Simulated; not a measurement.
The system is YC2.

```
CELL_PARAMETERS angstrom
-1.83855 1.83855 3.09410
1.83855 -1.83855 3.09410
1.83855 1.83855 -3.09410
ATOMIC_POSITIONS crystal
Y 0.00000 0.00000 0.00000
C 0.60490 0.60490 0.00000
C 0.39510 0.39510 0.00000
```

Base run:

- Program: an electronic-structure code
- Functional: r2SCAN
- Potentials or basis: built-in PAW
- Cutoff: 500 eV (not typed: the program's choice for these potentials)
- k mesh: 10 × 10 × 10
- Occupations: fermi-dirac, width 0.05 eV
- Spin: no spin polarisation

Its results: band gap on the k mesh none (metal or under the smearing width); pressure -0.6 GPa; largest force 0.349 eV/Å.

After a change of settings the same cell gave: band gap on the k mesh none (metal or under the smearing width); pressure 2.7 GPa; largest force 0.161 eV/Å. Which change was it?
A. spin from no spin polarisation to spin-orbit coupling, no magnetisation; potential files from those of the base run to others of the same set
B. hubbard terms from none to Y d U = 3 eV; hubbard projectors from none to ortho-atomic (the default)
C. hubbard terms from none to Y d U = 5 eV; hubbard projectors from none to ortho-atomic (the default)

B.

Caveats: the PAW data sets come from PBE, with cores solved anew for the run's functional, which leaves a small shift of forces and pressure; U without spin polarisation on a metal has little footing (some runs); the U is typed as a test and isn't derived for this compound (some runs).

Wall time of the runs with 3 atoms in the input: r2SCAN band structure, 7.1 s; r2SCAN+U band structure (7 runs), 7.1 to 8.7 s each; r2SCAN band structure with spin-orbit coupling, 38 s. They ran on 2 threads of Arm Neoverse V2. The times give a sense of scale, and aren't a controlled comparison. The hosts were shared with other jobs. The program was a development build.
